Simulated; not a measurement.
# C, C2 sheet, C4 slab and more: relaxing cell and atoms, single point and relaxing the atoms

Aim: for C, C2 sheet, C4 slab and more, 6 runs in a chain (relaxing cell and atoms, single point and relaxing the atoms).

Computed with an electronic-structure code (DFT r2SCAN+rVV10, scalar-relativistic, plane waves, PAW, unless a step's input says otherwise).

**What was measured.**

The room-temperature lattice constants, quoted from earlier experiment, are a = 2.462 Å and c = 6.707 Å [6]. X-ray diffraction on SP-1 graphite powder gives a layer spacing of 3.36 Å [8], within 0.01 Å of half that c. A static calculation should be compared with a shorter c: cooling to low temperature removes roughly 0.04 Å, and zero-point motion accounts for a further small expansion. The in-plane constant hardly changes on cooling.

The interlayer energy scatters widely, partly because its definition varies. Thermal desorption of polyaromatic hydrocarbons gives a binding energy of 52 ± 5 meV per carbon atom, which the source identifies with the interlayer cohesive energy; it derives a cleavage energy of 61 ± 5 meV/atom from this [7]. Earlier results quoted there are 43 ± 5 meV/atom from heats of wetting and 35 meV/atom from the radial deformation of multi-wall nanotubes [7]. All these routes are indirect.

Force microscopy at 22 °C in ambient air gives average cohesion energies of 0.328 ± 0.028 J/m² for normal separation and 0.361 ± 0.014 J/m² for shear; the source suggests that friction may slightly raise the shear value [4]. Earlier measurements on micrometre-sized square mesas, quoted there, gave 0.35 and 0.37 ± 0.01 J/m², while one on much smaller circular mesas was about a third lower [4]. Energies of 0.33 to 0.37 J/m² correspond to roughly 54 to 61 meV per surface atom. They belong beside a calculated cleavage energy, not the slightly smaller cost of removing one layer.

Inelastic x-ray scattering on a single crystallite of a natural flake, with a total resolution of 3 meV, places the E2g LO mode at 196.0 meV and the B2g out-of-plane optical mode at 107.6 meV, both near Γ [3]. The out-of-phase layer mode ZO′ lies at 13.6 and 23.3 meV at 0.16 and 0.4 of the way from Γ to M [3]. Extrapolation to Γ falls about 3 meV below the 15.7 meV quoted from neutron scattering, which the source regards as agreement [3]. The two finite-wavevector points make the more direct test of a calculated dispersion.

For the electronic structure, valence-band photoemission from HOPG shows features near 3.0 eV (2p-π), 6.0 eV (2p-σ+π), 8.0 eV (2p-σ) and 10.0 eV (2s-σ) [9]. These suit comparison with a cross-section-weighted density of states, not with band energies at a single k-point. The C 1s binding energy is 284.4 ± 0.05 eV [2]. Room-temperature absorption at the carbon K edge of HOPG has π* and σ* resonances around 285 and 292 eV [5]; the core hole pulls spectral weight to lower energy than in the ground-state density of empty states.

Ellipsometry on HOPG at 23 K and 543.5 nm gives n = 2.645 ± 0.030 and k = 0.964 ± 0.037 [1]. The source lists literature values from 2.15 to 2.73 for n and from 0.57 to 1.94 for k, so k in particular is poorly settled. These are effective isotropic constants, so neither should be equated with a calculated in-plane component.

Sources

[1] "Ellipsometry with polarisation analysis at cryogenic temperatures inside a vacuum chamber" (2013, arXiv:1307.5879)
[2] "Highly Boron-Doped Graphite and Diamond Synthesized From Adamantane and Ortho-Carborane under High Pressure" (2021, arXiv:2108.04709)
[3] "The phonon dispersion of graphite by inelastic x-ray scattering" (2007, arXiv:0705.2418)
[4] "Direct measurements of interfacial adhesion in 2D materials and van der Waals heterostructures in ambient air" (2020, doi:10.1038/s41467-020-19411-7)
[5] "Defect-induced magnetism in graphite through neutron irradiation" (2014, arXiv:1410.1308)
[6] "Defect topology and annihilation by cooperative cascading movement of atoms in highly neutron irradiated graphite" (2020, arXiv:2002.05975)
[7] "The interlayer cohesive energy of graphite from thermal desorption of polyaromatic hydrocarbons" (2003, arXiv:cond-mat/0308451)
[8] "Reversible Fluorination of Graphene: towards a Two-Dimensional Wide Bandgap Semiconductor" (2010, arXiv:1005.0113)
[9] "Chemical Modification of Graphene Oxide by Nitrogenation: An X-ray Absorption and Emission Spectroscopy Study" (2017, doi:10.1038/srep42235)

The values used for the comparison:

From “The phonon dispersion of graphite by inelastic x-ray scattering”, 2007, arxiv:0705.2418, for a bulk crystal of C: lattice constant a 2.463 Å; lattice constant c 6.711 Å.

How close the calculation comes is told below.

### Step 1. The starting structure

Symmetry: P6_3/mmc, No. 194, hexagonal system. The conventional cell has a = 2.460 Å, b = 2.460 Å, c = 6.700 Å, α = 90.00°, β = 90.00°, γ = 120.00°. C (site symmetry -6m2) has 3 C at 1.42 Å as nearest neighbours.

Coordinates:

```
C
1.0
     2.46000    0.00000    0.00000
    -1.23000    2.13042    0.00000
     0.00000    0.00000    6.70000
C
4
Direct
  0.00000 0.00000 0.00000
  0.33333 0.66667 0.00000
  0.00000 0.00000 0.50000
  0.66667 0.33333 0.50000
```

### Step 2. Relaxing cell and atoms: C, no spin

File input.yaml:

```yaml
crystal:
  lattice:
    - [2.46, 0.0, 0.0]
    - [-1.23, 2.1304224933, 0.0]
    - [0.0, 0.0, 6.7]
  atoms:
    - { symbol: C, position: [0.0, 0.0, 0.0] }
    - { symbol: C, position: [0.3333333333, 0.6666666667, 0.0] }
    - { symbol: C, position: [0.0, 0.0, -0.5] }
    - { symbol: C, position: [0.6666666667, 0.3333333333, -0.5] }
scf:
  occupations: { method: gaussian, width: 0.05 }
output:
  forces: true
  stress: true
  write_density: true
  write_potential: true
  elf: true
  volumetric_format: npy
hamiltonian:
  xc: r2scan
  dispersion: rvv10
kpoints:
  mp_grid: { grid: [12, 12, 4] }
relax:
  f_tol: 0.003
  max_steps: 60
  cell: { stress_tol: 0.02 }
```

Launch:

```bash
$ dft run input.yaml --threads 8 --pin off --max-ram 15360MiB --backend cpu --events-out ev --progress --plain --runs-dir out
```

Log, shortened:

```text
Warning: RAYON_NUM_THREADS=8 ignored (pool sized by the plan → 8); use --threads N
[...]
Pseudopotentials: kind: paw
Pseudopotential: C, paw, valence charge 4, recommended cutoff 500 eV (meta_gga), C.paw
Functional definition: r2SCAN+rVV10
[...]
Crystal: 4 atoms, lattice volume = 35.114 Å³
Basis set: ecut = 500 eV, 883 PW (Γ), exchange–correlation on 96×96×240 points (64 copies of the dense FFT grid, shifted against one another)
Bands: 12, of which v1, the nominal top of the filled ones, is band 8 counted from 1 (7 counted from 0)
Symmetry: 24 space group operations
Space group: P63/mmc (ITA 194), of the structure as read, at distance tolerance 3.3e-5 Å
k-points: 57 of 576
[...]
rVV10 density: all electrons in the spheres
[...]
SCF iter   1: F=—  HF=-1005.907086 eV  |F-HF|=—  |Δ(HF+E_count)|=         —  Δρ=7.97e-3  dr2=8.32e-3  dr2_τ=8.04e-1  ethr=1.77e-3  ⟨swp⟩=6.2  Hψ=3901  notcnv=0
[...]
relax step   1: F+E_penalty+E_count = -1005.98062077 eV  Δ(F+E_penalty+E_count) = +0.000e0 eV  max|allowed force component| = 2.220e-16 eV/Å  Δτ_max = 0.0000 Å  P = -1.631 GPa  Ω = 35.114 Å³  (7 SCF iters, dr2 threshold 1.00e-7 eV, accepted)
[...]
relax step   3: F+E_penalty+E_count = -1005.98178657 eV  Δ(F+E_penalty+E_count) = -1.284e-4 eV  max|allowed force component| = 7.864e-16 eV/Å  Δτ_max = 0.0000 Å  P = +0.003 GPa  Ω = 34.802 Å³  energy of the carried Pulay correction = +9.800e-5 eV  (3 SCF iters, dr2 threshold 4.00e-7 eV, accepted)
[...]
SCF converged after 5 iterations
Free energy (F): -1005.981682 eV
[...]
E sigma→0 (E₀):  -1005.981223 eV
Entropy (-TS):   -0.000918 eV (-0.229 meV/atom)
Fermi energy:    7.083588 eV
[...]
--- Forces (eV/Å), atoms counted from 1 ---
  atom   1  C     -0.00000000    -0.00000000     0.00000000
  atom   2  C      0.00000000     0.00000000    -0.00000000
  atom   3  C      0.00000000     0.00000000    -0.00000000
  atom   4  C      0.00000000    -0.00000000     0.00000000
[...]
--- Stress (GPa, compression-positive) ---
        0.005911       0.000000      -0.000000
        0.000000       0.005911      -0.000000
       -0.000000      -0.000000       0.003305
  P = ⅓ Tr σ = 0.0050 GPa (0.050 kbar)
--- Band table (eV; the first three rows and the last of 57) ---
  k-point 0: bands = ["-13.8993", "-13.5834", "-2.0101", "0.1037", "3.8721", "3.8721", "3.8928", "3.8928", "11.4581", "15.8524", "15.8524", "15.9110"]
[...]
--- Relaxed structure (3 steps of the walk, 3 accepted, 1 SCFs on fresh bases) ---
  F+E_penalty+E_count = -1005.98168221 eV   max|allowed force component| = 8.049e-16 eV/Å   (the final SCF, on the basis selected at the relaxed cell)
  cell:  # Å, volume = 34.8024 Å³
    - [2.4554319943385687, 8.68097076382194e-34, -3.1106811903695285e-33]
    - [-1.2277159971692844, 2.1264664843622882, 1.5135742551237653e-33]
    - [-8.439342569026137e-33, -1.3135163531558192e-34, 6.665352274624214]
  atoms:
    - { symbol: C, position: [-3.226878702987907e-32, -5.785684146132647e-32, -7.633578439011519e-35] }
    - { symbol: C, position: [0.33333333333333337, 0.6666666666666669, -5.109014253126102e-36] }
    - { symbol: C, position: [3.226878702987907e-32, 5.785684146132647e-32, -0.5] }
    - { symbol: C, position: [0.6666666666666667, 0.33333333333333337, -0.5] }
```

It took 6.6 s on 8 threads of AMD EPYC 7R43 (Zen 3), shared host; peak memory 0.57 GiB.

Step by step:

| step | energy from step 1 (eV/cell) | largest force component (eV/Å) | pressure (GPa) | volume (Å³) |
| --- | --- | --- | --- | --- |
| 1 | 0.0000 | 0.0000 | -1.63 | 35.11 |
| 2 | -0.0010 | 0.0000 | -0.51 | 34.89 |
| 3 | -0.0012 | 0.0000 | 0.00 | 34.80 |
| 4 | -0.0011 | 0.0000 | 0.01 | 34.80 |

Step 1 is the start. Step 4 repeats the geometry before it on a plane-wave basis chosen anew for that cell, so its energy need not be comparable with the rows above.

|  | before | after | change |
| --- | --- | --- | --- |
| a (Å) | 2.460 | 2.455 | -0.2 % |
| b (Å) | 2.460 | 2.455 | -0.2 % |
| c (Å) | 6.700 | 6.665 | -0.5 % |
| volume (Å³/atom) | 8.78 | 8.70 | -0.9 % |
| shortest distance (Å) | 1.420 | 1.418 | -0.2 % |
| space group (0.01 Å) | P6_3/mmc | P6_3/mmc | same |

Forces and stress were held to the start's 24 operations: a distortion of lower symmetry was not tested.

Density in a lattice plane of the grid's cell (edges 2.46 and 6.67 Å, at 0.000 of the third edge), which holds C.

Ten even steps from ' ' (0.03 e/Å³) to '@' (1.90 e/Å³):
```
####++------++##
----::......::--
....          ..
                
                
                
....          ..
----::......::--
####++------++##
@@@@%%++==++%%@@
####++------++##
----::......::--
....          ..
                
                
                
....          ..
----::......::--
####++------++##
@@@@%%++==++%%@@
```
Columns run along the first of these edges and rows up along the second, over one cell in 8 and 20 even steps from the bottom left corner. Atoms in the plane (fractional): C at (1.00, 1.00), C at (0.00, 0.50).

ELF in the same plane.

Values, 12 rows by 6 columns:
```
0.53 0.69 0.67 0.49 0.67 0.69
0.44 0.39 0.27 0.20 0.27 0.39
0.03 0.03 0.02 0.02 0.02 0.03
0.44 0.39 0.27 0.20 0.27 0.39
0.53 0.69 0.67 0.49 0.67 0.69
0.01 0.57 0.79 0.55 0.79 0.57
0.53 0.69 0.67 0.49 0.67 0.69
0.44 0.39 0.27 0.20 0.27 0.39
0.03 0.03 0.02 0.02 0.02 0.03
0.44 0.39 0.27 0.20 0.27 0.39
0.53 0.69 0.67 0.49 0.67 0.69
0.01 0.57 0.79 0.55 0.79 0.57
```
Columns run along the first of these edges and rows up along the second, over one cell in 6 and 12 even steps from the bottom left corner. Atoms in the plane (fractional): C at (1.00, 1.00), C at (0.00, 0.50).

Both are smooth fields of the valence electrons: close to the nuclei they are not physical.

Maxima of ELF outside the ion cores: 0.94 on the C–C line, 0.7 Å from C.

### Step 3. Single point: C2 sheet

File input.yaml:

```yaml
crystal:
  lattice:
    - [2.46, 0.0, 0.0]
    - [-1.23, 2.1304224933, 0.0]
    - [0.0, 0.0, 18.0]
  atoms:
    - { symbol: C, position: [0.0, 0.0, 0.5] }
    - { symbol: C, position: [0.3333333333, 0.6666666667, 0.5] }
scf:
  occupations: { method: gaussian, width: 0.05 }
output:
  forces: true
hamiltonian:
  xc: r2scan
  dispersion: rvv10
kpoints:
  mp_grid: { grid: [12, 12, 1] }
```

Launch:

```bash
$ dft run input.yaml --threads 8 --pin off --max-ram 15360MiB --backend cpu --events-out ev --progress --plain --runs-dir out
```

Log, shortened:

```text
Warning: RAYON_NUM_THREADS=8 ignored (pool sized by the plan → 8); use --threads N
[...]
[... 3 set-up lines as earlier in the session ...]
[...]
Crystal: 2 atoms, lattice volume = 94.335 Å³
Basis set: ecut = 500 eV, 2447 PW (Γ), exchange–correlation on 96×96×600 points (64 copies of the dense FFT grid, shifted against one another)
Bands: 8, of which v1, the nominal top of the filled ones, is band 4 counted from 1 (3 counted from 0)
[... 1 set-up line as earlier in the session ...]
Space group: P6/mmm (ITA 191), of the structure as read, at distance tolerance 4.6e-5 Å
k-points: 19 of 144
[...]
rVV10 density: all electrons in the spheres
[...]
SCF iter   1: F=—  HF=-502.828256 eV  |F-HF|=—  |Δ(HF+E_count)|=         —  Δρ=3.68e-3  dr2=3.74e-3  dr2_τ=4.07e-1  ethr=1.77e-3  ⟨swp⟩=5.9  Hψ=1182  notcnv=0
[...]
SCF iter   6: F=-502.869434 eV  HF=-502.869434 eV  |F-HF|=1.42e-9  |Δ(HF+E_count)|=   7.13e-8  Δρ=4.94e-7  dr2=3.62e-10  dr2_τ=7.29e-12  ethr=4.85e-10  ⟨swp⟩=2.9  Hψ=584  notcnv=0
[...]
SCF converged after 6 iterations
Free energy (F): -502.869434 eV
[...]
E sigma→0 (E₀):  -502.869043 eV
Entropy (-TS):   -0.000784 eV (-0.392 meV/atom)
Fermi energy:    -2.160526 eV
[...]
--- Forces (eV/Å), atoms counted from 1 ---
  atom   1  C      0.00000000    -0.00000000    -0.00000000
  atom   2  C      0.00000000     0.00000000     0.00000000
[...]
```

Run time: 2.2 s. Hardware: 8 threads of AMD EPYC 7R43 (Zen 3), shared host; peak memory 0.75 GiB.

(Part 1 of 2 ends here.)
